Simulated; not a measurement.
# YbS (Fm-3m): further runs

The runs below take YbS through single point, relaxation of cell and atoms, with PBE, PBE+D3(BJ).

All numbers are computed with an electronic-structure code; they aren't measurements. Logs are shortened: lines on timing, memory, paths and dates and some standing lists are left out, and cuts for length are marked.

**1. Starting point**

The structure is cubic, space group Fm-3m (No. 225). The conventional cell has a = 5.677 Å, b = 5.677 Å, c = 5.677 Å, α = 90.00°, β = 90.00°, γ = 90.00°. Yb (site symmetry m-3m) is surrounded by 6 S at 2.84 Å. Around S (site symmetry m-3m) lie 6 Yb at 2.84 Å.

**2. Single point, PBE, collinear spin, ferromagnetic start**

File input.yaml:

```yaml
crystal:
  lattice:
    - [0.0, 2.8385, 2.8385]
    - [2.8385, 0.0, 2.8385]
    - [2.8385, 2.8385, 0.0]
  atoms:
    - { symbol: Yb, position: [0.5, 0.5, 0.5], spin: 1.0 }
    - { symbol: S, position: [0.0, 0.0, 0.0] }
hamiltonian:
  xc: pbe
  pseudopotentials: { kind: paw }
magnetization:
  spin_polarized: true
kpoints:
  mp_grid: { grid: [8, 8, 8] }
scf:
  occupations: { method: gaussian, width: 0.025 }
output:
  forces: true
  stress: true
  eigenvalues: true
```

Potentials or basis: built-in PAW.

Command:

```console
$ dft run input.yaml --threads 2 --pin off --max-ram 5632MiB --backend cpu --events-out ev --progress --plain --runs-dir out
```

The log of the run:

```text
Warning: where an SCF of this run starts from atoms to list the orders of its open shells, Yb (site 0, from 0) starts with 0.44 μB on its 4f shell and 0.44 μB on its 5d shell, in the place of the 1.00 μB that the deck gives it: its open shells can hold no more by Hund's first rule. To start from spheres of the given moment, type scf.initial_density.shell_occupations: []
Warning: RAYON_NUM_THREADS=2 ignored (pool sized by the plan → 2); use --threads N
Engine: dft, aarch64-unknown-linux-gnu
Pseudopotentials: kind: paw
Pseudopotential: Yb, paw, valence charge 24, recommended cutoff 420 eV (normal), Yb.paw
Pseudopotential: S, paw, valence charge 6, recommended cutoff 420 eV (normal), S.paw
Functional definition: PBE
  parameter kappa = 0.804
  parameter beta = 0.06672455060314922
  exchange = pbe_x(kappa = kappa, mu = beta*pi^2/3)
  correlation = pbe_c(beta = beta)
Crystal: 2 atoms, lattice volume = 45.740 Å³
Basis set: ecut = 420 eV, 893 PW (Γ), exchange–correlation on 54×54×54 points (8 copies of the dense FFT grid, shifted against one another)
Bands: 20, of which v1, the nominal top of the filled ones, is band 15 counted from 1 (14 counted from 0)
Symmetry: 48 space group operations
Space group: Fm-3m (ITA 225), of the structure as read, at distance tolerance 3.6e-5 Å
Magnetic group: BNS 225.116 (UNI 1618), of the structure as read, at distance tolerance 3.6e-5 Å
k-points: 29 of 512
Non-local potential: Yb, projectors of the file, l = 0: 3, l = 1: 2, l = 2: 2, l = 3: 3
Non-local potential: S, projectors of the file, l = 0: 2, l = 1: 2, l = 2: 2
PAW form: soft (Blöchl's): semilocal exchange-correlation on the pseudo side does not see the compensation charge
PAW one-centre angular grid: Yb, 590 points (default); XC on 64 Gauss nodes
PAW one-centre angular grid: S, 110 points (default); XC on 64 Gauss nodes
Initial density: superposition of atomic densities (chi_scale 0.1, normalization cell)
Starting moments: Σ|m| = 1 μB on 1 of 2 sites
Initial wavefunctions: pseudopotential atomic-orbital guess
Functional: x = pbe(κ = 0.804, μ = 0.2195149727645171), c = pbe(β = 0.06672455060314922)
SCF iter   1: F=—  HF=-14701.457359 eV  |F-HF|=—  |Δ(HF+E_count)|=         —  Δρ=4.11e-2 (↑4.11e-2 ↓2.89e-2)  dr2=1.01e0  dr2_m=4.02e-1  M=0.068 μB ∫|m|=0.104 μB  β_m=0.30  ethr=3.10e-3  ⟨swp⟩=5.9  Hψ=5808  notcnv=0
Mixer restart at iter 1: flushing history
preconditioner: auto → Kerker (q_TF=auto, 2.543 Å⁻¹)  [metal: Δε(μ)=0.016 eV  Ē_g=10.799 eV  σ=0.025 eV  W_gap=0.34  n_scr=14 (ndim 8)  ℏωp=29.1 eV  f_vac=0.000  D(μ)=3.67/eV (n_scr^D=50)]
spin=Collinear: Kerker preconditioning applied to the charge; magnetization (m = ρ↑ − ρ↓) channel mixes plain (no charge-response kernel on spin).
SCF iter   2: F=—  HF=-14701.308405 eV  |F-HF|=—  |Δ(HF+E_count)|=   1.49e-1  Δρ=2.78e-2 (↑2.78e-2 ↓2.53e-2)  dr2=5.01e-1  dr2_m=2.35e-1  M=0.032 μB ∫|m|=0.063 μB  β_m=0.65  ethr=3.10e-3  ⟨swp⟩=2.1  Hψ=1805  notcnv=0  defer=28
SCF iter   3: F=—  HF=-14701.694881 eV  |F-HF|=—  |Δ(HF+E_count)|=   3.86e-1  Δρ=1.64e-2 (↑1.64e-2 ↓1.59e-2)  dr2=3.70e-1  dr2_m=9.84e-5  M=-0.000 μB ∫|m|=0.023 μB  β_m=0.46  ethr=1.67e-3  ⟨swp⟩=4.3  Hψ=3012  notcnv=0  defer=60
SCF iter   4: F=—  HF=-14701.254898 eV  |F-HF|=—  |Δ(HF+E_count)|=   4.40e-1  Δρ=5.53e-3 (↑5.53e-3 ↓3.26e-3)  dr2=2.36e-2  dr2_m=1.35e-3  M=-0.013 μB ∫|m|=0.026 μB  β_m=0.73  ethr=1.23e-3  ⟨swp⟩=3.0  Hψ=2920  notcnv=0  defer=54
SCF iter   5: F=—  HF=-14701.279233 eV  |F-HF|=—  |Δ(HF+E_count)|=   2.43e-2  Δρ=3.54e-3 (↑2.74e-3 ↓3.54e-3)  dr2=1.72e-2  dr2_m=1.16e-4  M=-0.003 μB ∫|m|=0.012 μB  β_m=0.87  ethr=7.86e-5  ⟨swp⟩=2.2  Hψ=2649  notcnv=0  defer=54
SCF iter   6: F=—  HF=-14701.304296 eV  |F-HF|=—  |Δ(HF+E_count)|=   2.51e-2  Δρ=1.67e-3 (↑1.67e-3 ↓1.64e-3)  dr2=7.11e-3  dr2_m=2.28e-7  M=-0.001 μB ∫|m|=0.001 μB  β_m=0.93  ethr=5.74e-5  ⟨swp⟩=3.0  Hψ=2454  notcnv=0  defer=54
SCF iter   7: F=—  HF=-14701.303515 eV  |F-HF|=—  |Δ(HF+E_count)|=   7.81e-4  Δρ=3.88e-4 (↑3.27e-4 ↓3.88e-4)  dr2=2.34e-4  dr2_m=2.39e-6  M=-0.001 μB ∫|m|=0.002 μB  β_m=0.96  ethr=2.37e-5  ⟨swp⟩=2.9  Hψ=2922  notcnv=0  defer=54
SCF iter   8: F=—  HF=-14701.303505 eV  |F-HF|=—  |Δ(HF+E_count)|=   9.53e-6  Δρ=1.54e-4 (↑6.80e-5 ↓1.54e-4)  dr2=1.31e-5  dr2_m=2.90e-6  M=-0.001 μB ∫|m|=0.001 μB  β_m=0.98  ethr=7.81e-7  ⟨swp⟩=2.5  Hψ=1888  notcnv=0  defer=54
SCF iter   9: F=—  HF=-14701.303533 eV  |F-HF|=—  |Δ(HF+E_count)|=   2.79e-5  Δρ=8.11e-5 (↑4.13e-5 ↓8.11e-5)  dr2=5.23e-6  dr2_m=1.79e-7  M=-0.000 μB ∫|m|=0.000 μB  β_m=0.99  ethr=4.37e-8  ⟨swp⟩=2.0  Hψ=2028  notcnv=0  defer=54
SCF iter  10: F=—  HF=-14701.303541 eV  |F-HF|=—  |Δ(HF+E_count)|=   8.16e-6  Δρ=2.01e-5 (↑2.01e-5 ↓8.75e-6)  dr2=2.60e-7  dr2_m=1.86e-8  M=-0.000 μB ∫|m|=0.000 μB  β_m=1.00  ethr=1.74e-8  ⟨swp⟩=2.9  Hψ=2222  notcnv=0  defer=54
SCF iter  11: F=—  HF=-14701.303541 eV  |F-HF|=—  |Δ(HF+E_count)|=   4.46e-7  Δρ=1.65e-5 (↑1.65e-5 ↓1.07e-5)  dr2=2.77e-7  dr2_m=3.77e-9  M=-0.000 μB ∫|m|=0.000 μB  β_m=1.00  ethr=8.65e-10  ⟨swp⟩=2.0  Hψ=1867  notcnv=0  defer=54
SCF iter  12: F=—  HF=-14701.303541 eV  |F-HF|=—  |Δ(HF+E_count)|=   2.34e-7  Δρ=6.12e-6 (↑6.12e-6 ↓6.13e-7)  dr2=1.56e-8  dr2_m=3.63e-9  M=-0.000 μB ∫|m|=0.000 μB  β_m=1.00  ethr=8.65e-10  ⟨swp⟩=2.0  Hψ=2028  notcnv=0  defer=54
SCF iter  13: F=-14701.303541 eV  HF=-14701.303541 eV  |F-HF|=8.62e-8  |Δ(HF+E_count)|=   1.50e-8  Δρ=5.82e-6 (↑5.73e-6 ↓5.82e-6)  dr2=5.18e-8  dr2_m=2.31e-12  M=0.000 μB ∫|m|=0.000 μB  ethr=5.21e-11  ⟨swp⟩=8.2  Hψ=5685  notcnv=0
SCF 1 converged in 13 iterations: F = -14701.303541 eV  dr2 = 5.18e-8
WARN: the starting moments were not kept: the SCF closed with an absolute magnetisation of 2.5e-6 μB, where they sum to 1 μB in size (1 site). That is at most 0.1 of that sum. Measured as dr2_m measures the in/out step, that magnetisation stands 2.0e-12 eV from none, at or under the dr2_threshold of 1.0e-7 eV: it is no larger than a step whose dr2_m would equal this threshold. The system may hold no moment; this SCF shows only that its start led to no more than that. To try another start: raise the starting moments (crystal.atoms[].spin, magnetization.per_species, magnetization.initial_magnetization, or on a non-collinear deck that types none of these the spinor_matrix: blocks that start its atoms; where the total moment is fixed, keep their sum and leave initial_magnetization as it is; typed ones take the place of any that the run laid by itself, positive ones on a crystal's lanthanoids without a Hubbard term where scf.initial_density.shell_occupations: [] is typed) or, if the notice of its spin-set hold's release reads "site moments contracting" or "site moments show no strong build", lengthen the hold (scf.mixing.spin_hold: { on: { confirm: 4 } }). Each may lead to a state that holds a moment. A second SCF, from the converged charge density, with the starting moments and any scf.initial_density.shell_occupations laid on it anew, would have followed, and was not run: the deck does not ask for one (magnetization.retry_lost_moments is false, the default). To let it run, set magnetization.retry_lost_moments: true and run the deck again, where that key's refused combinations let it; where memory then withholds it, that run's warning says so.
SCF converged after 13 iterations
Magnetization: 0.0000 μB (15.0000 up, 15.0000 down)
Absolute magnetization: 0.0000 μB (∫|ρ↑−ρ↓|, with the PAW one-centre terms)
Spin contamination: 0.0000 ħ² per cell (⟨S²⟩ above its minimum at these occupations)
Per-site moments (μB) at R_I (Å): [(1.137120402678049e-6, 1.1708812499999999), (-5.496934139133944e-7, 1.1708812499999999)]
Free energy (F): -14701.303541 eV
Harris-Foulkes:  -14701.303541 eV  (|F-HF|=8.62e-8)
Internal energy: -14701.303062 eV  (E = F + TS)
E sigma→0 (E₀):  -14701.303302 eV
Entropy (-TS):   -0.000479 eV (-0.239 meV/atom)
Fermi energy:    11.999499 eV
--- Per-component energies (eV) ---
  E_band       = 59.202426
  E_kinetic    = 463.899415
  E_local      = -6338.422069  (includes V_loc(G=0)·N_el)
  E_nonlocal   = 577.837551
  E_hartree    = 2768.556176
  E_xc         = -262.430635
  E_vxc        = -293.506781  (∫ρ·V_xc dr)
  E_paw        = -7954.102085  (= ΣΔE_a)
  E_vpaw       = 112.305822  (= ΣTr[D̂ρ^β])
  E_aug_tail   = 0.000005  (compensation charges beyond the density's cutoff)
  E_ewald      = -3956.641420
  E_smearing   = -0.000479  (= −TS)
  E_closure    = -0.000000  (closes the sum)
  Σ components = -14701.303541   (vs F -14701.303541, Δ=0.00e0)
--- Forces (eV/Å), atoms counted from 1 ---
  atom   1  Yb     0.00000000    -0.00000000    -0.00000000
  atom   2  S     -0.00000000     0.00000000     0.00000000
  max |Σ_I F_I| component: 9.81e-29 eV/Å
--- Stress (GPa, compression-positive) ---
       -2.799983       0.000000       0.000000
        0.000000      -2.799983       0.000000
        0.000000       0.000000      -2.799983
  P = ⅓ Tr σ = -2.8000 GPa (-28.000 kbar)
--- Band table (eV; the first three rows and the last of 58) ---
  k-point 0 ↑: bands = ["-39.4441", "-11.7995", "-11.7995", "-11.7995", "-2.0732", "9.2232", "9.2232", "9.2232", "11.7324", "11.8373", "11.8373", "11.8373", "12.0694", "12.0694", "12.0694", "13.0696", "13.7198", "13.7198", "13.7198", "14.6623"]
  k-point 1 ↑: bands = ["-39.4433", "-11.8340", "-11.8024", "-11.8024", "-1.9372", "8.5345", "9.0078", "9.0078", "11.7286", "11.8175", "11.8175", "11.8377", "11.9372", "11.9726", "11.9726", "13.5454", "14.0366", "14.0366", "14.2079", "15.2252"]
  k-point 2 ↑: bands = ["-39.4412", "-11.9155", "-11.8092", "-11.8092", "-1.5914", "7.3146", "8.5640", "8.5640", "11.7142", "11.7800", "11.7800", "11.8389", "11.8488", "11.8594", "11.8594", "13.8454", "14.8459", "14.8459", "15.7593", "16.5904"]
  k-point 28 ↓: bands = ["-39.4364", "-11.9205", "-11.9205", "-11.8806", "-1.2237", "7.5913", "7.7442", "7.7442", "11.7355", "11.7355", "11.7813", "11.7813", "11.8004", "11.8297", "11.8507", "14.5705", "14.5705", "15.4893", "17.2597", "18.0866"]
```

It took 2.8 s on 2 threads of Arm Neoverse V1, shared host; peak memory 0.34 GiB.

What came out:

```
Free energy            : -14701.3035 eV
Pressure               : -2.8 GPa
Band gap on the k mesh : none (metal or under the smearing width)
Net moment             : 0.00 μB per cell
Absolute moment        : 0.00 μB per cell
```

Caveat: spin-orbit coupling is left out, which moves the levels of the heavy elements; without U or exact exchange the f levels are misplaced, which can close gaps and shift moments and volumes; the starting moments weren't kept.

**3. Single point, PBE, collinear spin, ferromagnetic start**

Edit input.yaml of step 2 so:

```diff
@@ -16,3 +16,3 @@
 scf:
-  occupations: { method: gaussian, width: 0.025 }
+  occupations: { method: gaussian, width: 0.026 }
 output:
@@ -21 +21,5 @@
   eigenvalues: true
+  write_density: true
+  write_potential: true
+  elf: true
+  volumetric_format: npy
```

Potentials or basis: built-in PAW.

Command:

```console
$ dft run input.yaml --threads 2 --pin off --max-ram 5632MiB --backend cpu --events-out ev --progress --plain --runs-dir out
```

Run time: 3.8 s. Hardware: 2 threads of Arm Neoverse V1, shared host; peak memory 0.34 GiB.

It converged, with:

* Free energy: -14701.3036 eV
* Pressure: -2.8 GPa
* Band gap on the k mesh: none (metal or under the smearing width)
* Net moment: 0.00 μB per cell
* Absolute moment: 0.00 μB per cell

Levels at points of the mesh, in eV from the Fermi level:
Spin up:
```csv
k point,band 11,band 12,band 13,band 14,band 15,band 16,band 17,band 18,band 19,band 20
"(0.00, 0.00, 0.00)",-0.16,-0.16,0.07,0.07,0.07,1.07,1.72,1.72,1.72,2.66
"(0.00, 0.00, -0.50)",-0.26,-0.21,-0.21,-0.17,-0.16,2.98,4.30,4.86,4.86,6.72
"(0.00, -0.50, -0.50)",-0.23,-0.21,-0.21,-0.17,-0.05,-0.05,2.77,3.96,5.83,6.06
```
Spin down:
| k point | band 11 | band 12 | band 13 | band 14 | band 15 | band 16 | band 17 | band 18 | band 19 | band 20 |
| --- | --- | --- | --- | --- | --- | --- | --- | --- | --- | --- |
| (0.00, 0.00, 0.00) | -0.16 | -0.16 | 0.07 | 0.07 | 0.07 | 1.07 | 1.72 | 1.72 | 1.72 | 2.66 |
| (0.00, 0.00, -0.50) | -0.26 | -0.21 | -0.21 | -0.17 | -0.16 | 2.98 | 4.30 | 4.86 | 4.86 | 6.72 |
| (0.00, -0.50, -0.50) | -0.23 | -0.21 | -0.21 | -0.17 | -0.05 | -0.05 | 2.77 | 3.96 | 5.83 | 6.06 |

Caveat: spin-orbit coupling is left out, which moves the levels of the heavy elements; without U or exact exchange the f levels are misplaced, which can close gaps and shift moments and volumes; the starting moments weren't kept.

**4. Single point, PBE, collinear spin, ferromagnetic start**

Edit input.yaml of step 3 so:

```diff
@@ -16,3 +16,3 @@
 scf:
-  occupations: { method: gaussian, width: 0.026 }
+  occupations: { method: gaussian, width: 0.027 }
 output:
@@ -21,5 +21 @@
   eigenvalues: true
-  write_density: true
-  write_potential: true
-  elf: true
-  volumetric_format: npy
```

Potentials or basis: built-in PAW.

Command:

```console
$ dft run input.yaml --threads 2 --pin off --max-ram 5632MiB --backend cpu --events-out ev --progress --plain --runs-dir out
```

The log of the run:

```text
Warning: where an SCF of this run starts from atoms to list the orders of its open shells, Yb (site 0, from 0) starts with 0.44 μB on its 4f shell and 0.44 μB on its 5d shell, in the place of the 1.00 μB that the deck gives it: its open shells can hold no more by Hund's first rule. To start from spheres of the given moment, type scf.initial_density.shell_occupations: []
Warning: RAYON_NUM_THREADS=2 ignored (pool sized by the plan → 2); use --threads N
Engine: dft, aarch64-unknown-linux-gnu
Pseudopotentials: kind: paw
Pseudopotential: Yb, paw, valence charge 24, recommended cutoff 420 eV (normal), Yb.paw
Pseudopotential: S, paw, valence charge 6, recommended cutoff 420 eV (normal), S.paw
Functional definition: PBE
  parameter kappa = 0.804
  parameter beta = 0.06672455060314922
  exchange = pbe_x(kappa = kappa, mu = beta*pi^2/3)
  correlation = pbe_c(beta = beta)
Crystal: 2 atoms, lattice volume = 45.740 Å³
Basis set: ecut = 420 eV, 893 PW (Γ), exchange–correlation on 54×54×54 points (8 copies of the dense FFT grid, shifted against one another)
Bands: 20, of which v1, the nominal top of the filled ones, is band 15 counted from 1 (14 counted from 0)
Symmetry: 48 space group operations
Space group: Fm-3m (ITA 225), of the structure as read, at distance tolerance 3.6e-5 Å
Magnetic group: BNS 225.116 (UNI 1618), of the structure as read, at distance tolerance 3.6e-5 Å
k-points: 29 of 512
Non-local potential: Yb, projectors of the file, l = 0: 3, l = 1: 2, l = 2: 2, l = 3: 3
[... 26 lines left out ...]
SCF 1 converged in 14 iterations: F = -14701.303580 eV  dr2 = 1.35e-9
WARN: the starting moments were not kept: the SCF closed with an absolute magnetisation of 8.5e-6 μB, where they sum to 1 μB in size (1 site). That is at most 0.1 of that sum. Measured as dr2_m measures the in/out step, that magnetisation stands 1.3e-10 eV from none, at or under the dr2_threshold of 1.0e-7 eV: it is no larger than a step whose dr2_m would equal this threshold. The system may hold no moment; this SCF shows only that its start led to no more than that. To try another start: raise the starting moments (crystal.atoms[].spin, magnetization.per_species, magnetization.initial_magnetization, or on a non-collinear deck that types none of these the spinor_matrix: blocks that start its atoms; where the total moment is fixed, keep their sum and leave initial_magnetization as it is; typed ones take the place of any that the run laid by itself, positive ones on a crystal's lanthanoids without a Hubbard term where scf.initial_density.shell_occupations: [] is typed) or, if the notice of its spin-set hold's release reads "site moments contracting" or "site moments show no strong build", lengthen the hold (scf.mixing.spin_hold: { on: { confirm: 4 } }). Each may lead to a state that holds a moment. A second SCF, from the converged charge density, with the starting moments and any scf.initial_density.shell_occupations laid on it anew, would have followed, and was not run: the deck does not ask for one (magnetization.retry_lost_moments is false, the default). To let it run, set magnetization.retry_lost_moments: true and run the deck again, where that key's refused combinations let it; where memory then withholds it, that run's warning says so.
SCF converged after 14 iterations
Magnetization: 0.0000 μB (15.0000 up, 15.0000 down)
Absolute magnetization: 0.0000 μB (∫|ρ↑−ρ↓|, with the PAW one-centre terms)
Spin contamination: 0.0000 ħ² per cell (⟨S²⟩ above its minimum at these occupations)
Per-site moments (μB) at R_I (Å): [(7.3863611665697305e-6, 1.1708812499999999), (1.248652407172404e-7, 1.1708812499999999)]
Free energy (F): -14701.303580 eV
Harris-Foulkes:  -14701.303580 eV  (|F-HF|=1.76e-9)
Internal energy: -14701.303042 eV  (E = F + TS)
E sigma→0 (E₀):  -14701.303311 eV
Entropy (-TS):   -0.000538 eV (-0.269 meV/atom)
Fermi energy:    12.000754 eV
--- Per-component energies (eV) ---
  E_band       = 59.206165
  E_kinetic    = 463.900371
  E_local      = -6338.393479  (includes V_loc(G=0)·N_el)
  E_nonlocal   = 577.837631
  E_hartree    = 2768.531520
  E_xc         = -262.431271
  E_vxc        = -293.507622  (∫ρ·V_xc dr)
  E_paw        = -7954.106399  (= ΣΔE_a)
  E_vpaw       = 112.302363  (= ΣTr[D̂ρ^β])
  E_aug_tail   = 0.000005  (compensation charges beyond the density's cutoff)
  E_ewald      = -3956.641420
  E_smearing   = -0.000538  (= −TS)
  E_closure    = -0.000000  (closes the sum)
  Σ components = -14701.303580   (vs F -14701.303580, Δ=0.00e0)
--- Forces (eV/Å), atoms counted from 1 ---
  atom   1  Yb     0.00000000    -0.00000000    -0.00000000
  atom   2  S     -0.00000000    -0.00000000     0.00000000
  max |Σ_I F_I| component: 1.20e-28 eV/Å
--- Stress (GPa, compression-positive) ---
       -2.801048       0.000000       0.000000
        0.000000      -2.801048       0.000000
       -0.000000      -0.000000      -2.801048
  P = ⅓ Tr σ = -2.8010 GPa (-28.010 kbar)
--- Band table (eV; the first three rows and the last of 58) ---
  k-point 0 ↑: bands = ["-39.4440", "-11.7994", "-11.7994", "-11.7994", "-2.0732", "9.2232", "9.2232", "9.2232", "11.7326", "11.8375", "11.8375", "11.8375", "12.0696", "12.0696", "12.0696", "13.0696", "13.7198", "13.7198", "13.7198", "14.6623"]
  k-point 1 ↑: bands = ["-39.4432", "-11.8340", "-11.8023", "-11.8023", "-1.9372", "8.5345", "9.0078", "9.0078", "11.7288", "11.8177", "11.8177", "11.8380", "11.9374", "11.9728", "11.9728", "13.5454", "14.0366", "14.0366", "14.2079", "15.2252"]
  k-point 2 ↑: bands = ["-39.4411", "-11.9154", "-11.8091", "-11.8091", "-1.5914", "7.3146", "8.5640", "8.5640", "11.7144", "11.7802", "11.7802", "11.8391", "11.8490", "11.8596", "11.8596", "13.8454", "14.8459", "14.8459", "15.7593", "16.5905"]
  k-point 28 ↓: bands = ["-39.4363", "-11.9204", "-11.9204", "-11.8805", "-1.2237", "7.5913", "7.7442", "7.7442", "11.7357", "11.7357", "11.7815", "11.7815", "11.8007", "11.8299", "11.8510", "14.5705", "14.5705", "15.4893", "17.2597", "18.0866"]
```

It took 3.2 s on 2 threads of Arm Neoverse V1, shared host; peak memory 0.33 GiB.

Results:

```yaml
Free_energy: -14701.3036 eV
Pressure: -2.8 GPa
Band_gap_on_the_k_mesh: none (metal or under the smearing width)
Net_moment: 0.00 μB per cell
Absolute_moment: 0.00 μB per cell
```

Caveat: spin-orbit coupling is left out, which moves the levels of the heavy elements; without U or exact exchange the f levels are misplaced, which can close gaps and shift moments and volumes; the starting moments weren't kept. With open d or f shells a metallic result of PBE can be an artefact of self-interaction; +U or a hybrid may open a gap.

(Continued in part 2 of 2.)
